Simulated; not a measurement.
**NaCoO$_{2}$: quadrupole couplings from first principles**

```
CELL_PARAMETERS angstrom
1.44068 0.83178 5.14666
-1.44068 0.83178 5.14666
0.00000 -1.66356 5.14666
ATOMIC_POSITIONS crystal
Na 0.00000 0.00000 0.00000
Co 0.50000 0.50000 0.50000
O 0.23059 0.23059 0.23059
O 0.76941 0.76941 0.76941
```

Atom numbers follow the list: Na1, Co2, O3, O4.

Structure from Materials Project entry mp-18921 (possibly hypothetical), not relaxed further.

Levels of theory: DFT, r2SCAN, all-electron PAW with datasets made for the crystal, scalar-relativistic; DFT, r2SCAN, PAW with the program's default frozen-core files, scalar-relativistic.

For the crystal-made all-electron datasets (AE datasets): a Γ-centred 11×11×11 k mesh, Fermi–Dirac smearing of 0.01 eV, cutoff 480 eV (chosen by the program for this cell), no spin polarisation. PAW takes a cutoff of 500 eV at this cell (files made with PBE, cores remade for this functional). The runs share mesh, smearing and spin set-up.

At some sites the methods part by over 20 %, so those gradients aren't settled.

Vzz is the principal value of largest size of the traceless field-gradient tensor, in 10²¹ V/m², and η = (Vxx − Vyy)/Vzz with |Vzz| ≥ |Vyy| ≥ |Vxx|.

| site | site symmetry | Vzz (η), AE datasets | Vzz (η), PAW |
| --- | --- | --- | --- |
| Na1 | -3m | -1.56 (η = 0.00) | -1.52 (η = 0.00) |
| Co2 | -3m | -0.59 (η = 0.00) | -0.42 (η = 0.00) |
| O3 | 3m | -3.17 (η = 0.00) | -3.19 (η = 0.00) |

The Cartesian tensor at O3 from AE datasets, in 10²¹ V/m²:

```
 1.59  0.00  0.00
 0.00  1.59  0.00
 0.00  0.00 -3.17
```

(1) Taking Q(O-17) = -0.0256 b, what quadrupole coupling constant follows at O3 from AE datasets?

(2) Taking Q(Na-23) = 0.104 b, what quadrupole coupling constant follows at Na1 from AE datasets?

Results:

(1) Cq = eQVzz/h = 24.180 MHz × -0.0256 × (-3.17) = 1.96 MHz.

(2) Cq = eQVzz/h = 24.180 MHz × 0.104 × (-1.56) = -3.92 MHz.

Cost: of two timed runs behind this (inputs of 4 atoms), the shorter took 26 s of wall time and the longer 73 s, on one thread (processor not recorded). The program was a development build.
